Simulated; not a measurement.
Crystal: CuO.

```xyz
4
Lattice="2.8795 0.0000 0.0000 0.0391 2.8793 0.0000 0.0175 0.0172 5.1763" Properties=species:S:1:pos:R:3 pbc="T T T"
Cu    0.0195    1.4396    0.0000
Cu    1.4485    0.0086    2.5882
O     2.8881    0.0177    3.8817
O     0.0479    2.8788    1.2947
```

The cell comes from a database or a generator and needn't be the stable form of this composition.

| Property | Result |
| --- | --- |
| Program | unnamed code |
| Task | relaxation of cell and atoms |
| Functional | PBEsol |
| Dispersion | D3(BJ) |
| Potentials or basis | built-in PAW |
| Cutoff | 420 eV (not typed: the program's choice for these potentials) |
| k mesh | 9 × 9 × 5 |
| Occupations | fermi-dirac, width 0.05 eV |
| Spin | no spin polarisation |

At the start: volume 10.73 Å³/atom.

Where does the relaxation end?

It ends after 9 steps and the volume is 10.43 Å³/atom (-2.8 %); space group P4_2/mmc (No. 131, to 0.05 Å).

The path:
```csv
step,energy change (eV),largest force (eV/Å),volume (Å³)
1,0.0000,0.0129,42.92
2,-0.0207,0.0091,42.34
3,-0.0300,0.0027,41.72
4,-0.0298,0.0023,41.76
5,-0.0298,0.0016,41.76
6,-0.0299,0.0003,41.76
7,-0.0255,0.0003,41.76
8,-0.0257,0.0002,41.72
9,-0.0256,0.0002,41.72
```

Final structure:
```yaml
crystal:
  lattice:
    - [2.86463, -0.01374, -0.00399]
    - [0.02513, 2.86451, -0.00402]
    - [0.01014, 0.00995, 5.08454]
  atoms:
    - { symbol: Cu, position: [0.00000, 0.50000, 0.00000] }
    - { symbol: Cu, position: [0.50000, 0.00000, 0.50000] }
    - { symbol: O, position: [0.99977, 0.00022, 0.75000] }
    - { symbol: O, position: [0.00023, 0.99978, 0.25000] }
```

Caveat: the plane-wave basis is chosen anew once the cell has moved, so the energies of steps on either side of that aren't comparable; the pressure holds a Pulay correction of +0.7 GPa for the finite cutoff; the run has no spin polarisation; pairwise dispersion overbinds metals, which lowers pressure and volume; the PAW data sets come from PBE, with cores solved anew for the run's functional, which leaves a small shift of forces and pressure.

Timing: the PBEsol+D3(BJ) cell relaxation behind this (4 atoms in its input) took 55 s on 2 threads of Arm Neoverse V2, with a peak memory of 0.49 GiB. Launch command: `dft run input.yaml --threads 2 --pin off --max-ram 5632MiB --backend cpu --events-out ev --progress --plain --runs-dir out`. The host was shared, so the time is rough. The program was a development build.
